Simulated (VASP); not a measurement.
# CaF₂: forms and broadenings of the independent-particle spectrum

CaF₂, Fm-3m (no. 225), 3 atoms in the cell. PBE, independent-particle dielectric function; PAW potentials Ca_sv, F (PBE set).

## Input

INCAR.step1:
```
EDIFF    = 1E-8           # SCF threshold, eV
ENCUT    = 460            # plane-wave cutoff, eV
ISMEAR   = 0              # smearing method
KPAR     = 4            
LASPH    = T              # aspherical terms in the spheres
LCHARG   = F              # write CHGCAR
LEPSILON = T              # dielectric tensor by DFPT
LWAVE    = F              # write WAVECAR
PREC     = Accurate       # precision mode
SIGMA    = 0.02           # smearing width, eV
```

INCAR.step2, as INCAR.step1 but for:
```
- LEPSILON = T
- LWAVE = F
+ LWAVE = T
+ NBANDS = 52
```

INCAR.step3, as INCAR.step2 but for:
```
- EDIFF = 1E-8
- LWAVE = T
+ ALGO = None
+ CSHIFT = 0.1
+ EDIFF = 1E-7
+ ISTART = 1
+ LOPTICS = T
+ LWAVE = F
+ NEDOS = 2000
+ NELM = 1
```

INCAR.step4, as INCAR.step3 but for:
```
+ LNABLA = T
```

INCAR.step5, as INCAR.step4 but for:
```
- LNABLA = T
+ IPEAD = 1
+ LPEAD = T
```

INCAR.step6, as INCAR.step5 but for:
```
- IPEAD = 1
+ IPEAD = 2
```

INCAR.step7 changes the same tag again: IPEAD = 4.

INCAR.step8, as INCAR.step7 but for:
```
- CSHIFT = 0.1
- IPEAD = 4
- LPEAD = T
+ CSHIFT = 0.5
```

INCAR.step9, as INCAR.step8 but for:
```
- CSHIFT = 0.5
+ CSHIFT = 0.05
```

INCAR.step10 changes the same tag again: CSHIFT = 0.03.

INCAR.step11, as INCAR.step10 but for:
```
- CSHIFT = 0.03
- ISMEAR = 0
+ CSHIFT = 0.1
+ ISMEAR = -5
```

INCAR.step12, as INCAR.step11 but for:
```
- ISMEAR = -5
- SIGMA = 0.02
+ ISMEAR = 0
+ SIGMA = 0.2
```

INCAR.step13, as INCAR.step12 but for:
```
- SIGMA = 0.2
+ OMEGAMAX = 12
+ SIGMA = 0.02
```

INCAR.step14, as INCAR.step13 but for:
```
- OMEGAMAX = 12
+ OMEGAMAX = 60
```

KPOINTS:
```
k-points
0
Gamma
  10 10 10
```

POSCAR:
```
CaF2
1.0
    0.0000000000      2.7310000000      2.7310000000
    2.7310000000      0.0000000000      2.7310000000
    2.7310000000      2.7310000000      0.0000000000
Ca F
1 2
Direct
    0.0000000000      0.0000000000      0.0000000000
    0.7500000000      0.7500000000      0.7500000000
    0.2500000000      0.2500000000      0.2500000000
```

Commands (each step's output is kept before the next begins):
```
cat potpaw_PBE.64/Ca_sv/POTCAR potpaw_PBE.64/F/POTCAR > POTCAR
cp INCAR.step1 INCAR
mpirun -np 4 vasp_std > vasp.out
rm WAVECAR CHG
cp INCAR.step2 INCAR
mpirun -np 4 vasp_std > vasp.out
cp INCAR.step3 INCAR
mpirun -np 4 vasp_std > vasp.out
cp INCAR.step4 INCAR
mpirun -np 4 vasp_std > vasp.out
cp INCAR.step5 INCAR
mpirun -np 4 vasp_std > vasp.out
cp INCAR.step6 INCAR
mpirun -np 4 vasp_std > vasp.out
cp INCAR.step7 INCAR
mpirun -np 4 vasp_std > vasp.out
cp INCAR.step8 INCAR
mpirun -np 4 vasp_std > vasp.out
cp INCAR.step9 INCAR
mpirun -np 4 vasp_std > vasp.out
cp INCAR.step10 INCAR
mpirun -np 4 vasp_std > vasp.out
cp INCAR.step11 INCAR
mpirun -np 4 vasp_std > vasp.out
cp INCAR.step12 INCAR
mpirun -np 4 vasp_std > vasp.out
cp INCAR.step13 INCAR
mpirun -np 4 vasp_std > vasp.out
cp INCAR.step14 INCAR
mpirun -np 4 vasp_std > vasp.out
```

## Result

- Direct gap on the mesh (eV): 7.54
- Gap on the mesh (eV): 7.28
- Bands: 52

One ground state, settings moved in the last step alone:

| Settings | ε at zero frequency | Mean energy of the absorption, weighted by Im ε (eV) | Time (s) |
|---|---|---|---|
| longitudinal form, CSHIFT 0.1 | 2.34 | 12.17 | 3 |
| transversal form (LNABLA) | 2.22 | 12.15 | 3 |
| finite differences (LPEAD), order 1 | 2.31 | 12.20 | 5 |
| finite differences (LPEAD), order 2 | 2.33 | 12.17 | 7 |
| finite differences (LPEAD), order 4 | 2.34 | 12.17 | 12 |
| CSHIFT 0.5 | 2.33 | 12.19 | 3 |
| CSHIFT 0.05 | 2.34 | 12.16 | 4 |
| CSHIFT 0.03 | 2.34 | 12.16 | 4 |
| tetrahedron method | 2.35 | 12.17 | 3 |
| SIGMA 0.2 | 2.34 | 12.17 | 4 |
| OMEGAMAX 12, which cuts the spectrum short | 1.64 | – | 3 |
| OMEGAMAX 60 | 2.33 | 12.17 | 2 |

The mean energy covers the spectrum up to 20 eV.

On the same mesh, density-functional perturbation theory with local fields gives ε = 2.27.

VASP 6.6.1 took 250 s on 4 cores (Intel Xeon Platinum 8488C (Sapphire Rapids)), a shared host.
